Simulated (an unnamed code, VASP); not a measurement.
## One calculation of TiB, two programs

```
Ti B
1.0
     0.00000    2.47982    2.47982
     2.47982    0.00000    2.47982
     2.47982    2.47982    0.00000
Ti B
1 1
Direct
  0.75000 0.75000 0.75000
  0.00000 0.00000 0.00000
```

Alike in both runs: task single point; functional PBEsol; k mesh 14 × 14 × 14; occupations gaussian, width 0.1 eV; no spin polarisation.

```csv
,VASP,unnamed code
version,VASP 6.6.1,unnamed code
potentials or method,"VASP PAW PBE potentials, release 64 (Ti_sv, B)","scalar-relativistic, plane waves, PAW"
plane-wave cutoff (eV),520,420
valence electrons in the cell,15,15
```

VASP gave:

| Property | Result |
| --- | --- |
| gap on the k mesh at the Fermi level (eV) | none |
| pressure (GPa) | -3.2 |

Estimate the unnamed code's values.

gap on the k mesh at the Fermi level (eV): none; pressure (GPa): -3.3.

A gap of «none» marks a metal or a gap that the smearing closes.

Caveats: the PAW data sets were made with another functional, which shifts forces and pressure a little (VASP).

Run times:

- unnamed code: 35 s of wall time on 1 thread (processor not recorded), started by `dft run input.yaml --threads 1 --pin off --max-ram 2560MiB --backend cpu --events-out ev --progress --plain --runs-dir out`.

Each run was timed once on a shared host, so it is rough. A time includes anything else that the run computed. The unnamed code was a development build.
